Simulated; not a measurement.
Crystal: SnS.

```xyz
2
Lattice="0.0000 3.2651 3.2651 3.2651 0.0000 3.2651 3.2651 3.2651 0.0000" Properties=species:S:1:pos:R:3 pbc="T T T"
Sn    0.0000    0.0000    0.0000
S     1.6326    1.6326    1.6326
```

Measurements of this composition are mostly on another form, of space group No. 62.

Base run:

| Quantity | Value |
| --- | --- |
| Program | unnamed code |
| Functional | HSE(alpha, omega) |
| Potentials or basis | all-electron PAW datasets made for the crystal |
| Cutoff | 270 eV (chosen from the basis error) |
| k mesh | 4 × 4 × 4 |
| Occupations | fermi-dirac, width 0.05 eV |
| Spin | no spin polarisation |

Its results: band gap on the k mesh 0.49 eV, indirect (least direct gap 1.11 eV); pressure -0.6 GPa.

Q: The run is repeated on the same cell with these changes: share of exact exchange from 0.2 to 0.05. What comes out?

A: Band gap on the k mesh 0.26 eV, indirect (least direct gap 0.83 eV); pressure -0.3 GPa.

Caveats: spin-orbit coupling is left out, which moves the levels of the heavy elements.

A k mesh can miss the band edges.

Time and hardware: of two timed runs behind this (HSE(alpha single point; inputs of 2 atoms), the shorter took 36 s of wall time and the longer 43 s, on one thread of Arm Neoverse V2. The hosts were shared, so the times are rough. The program was a development build.
